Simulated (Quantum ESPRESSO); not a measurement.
PdPt:

```
Pt Pd
1.0
     1.38340    0.79871    4.56037
    -1.38340    0.79871    4.56037
     0.00000   -1.59741    4.56037
Pt Pd
1 1
Direct
  0.50000 0.50000 0.50000
  0.00000 0.00000 0.00000
```

The cell comes from a database or a generator and needn't be the stable form of this composition.

```yaml
Program: Quantum ESPRESSO 7.5
Task: single point
Functional: PBEsol
Potentials_or_basis: GBRV 1.5 PBEsol
Cutoff: 612 eV
Density_cutoff: 4898 eV
k_mesh: 11 × 11 × 11
Occupations: fermi-dirac, width 0.05 eV
Spin: no spin polarisation
```

On this cell: pressure -6.0 GPa; largest force under 0.003 eV/Å; band gap on the k mesh none (metal or under the smearing width).

The same run follows on a disturbed copy (atoms moved at random, drawn with an rms of 0.05 Å):

```
Pt Pd
1.0
     1.38340    0.79871    4.56037
    -1.38340    0.79871    4.56037
     0.00000   -1.59741    4.56037
Pt Pd
1 1
Direct
  0.50149 0.49910 0.50495
  0.98729 0.01005 0.00339
```

Task: What changes?

Result: The energy (extrapolated to zero smearing) moves by +2.1 meV/atom; pressure -5.9 GPa; largest force 0.253 eV/Å; band gap on the k mesh none (metal or under the smearing width).

Forces on the atoms (eV/Å):
```
Pt  -0.089  0.000 -0.237
Pd   0.089  0.000  0.237
```

Stress tensor (GPa, compression positive):
```
-5.51 -0.04  0.06
-0.04 -5.50 -0.03
 0.06 -0.03 -6.78
```

Timing: of two timed runs behind this (PBEsol single point; inputs of 2 atoms), the shorter took 47 s of wall time and the longer 2.6 min, on 2 MPI ranks of Intel Xeon 6975P-C (Granite Rapids). Launch command of the longer: `OMP_NUM_THREADS=1 mpirun -n 2 pw.x -nk 2 -in pw.in > pw.out`. The hosts were shared, so the times are rough.
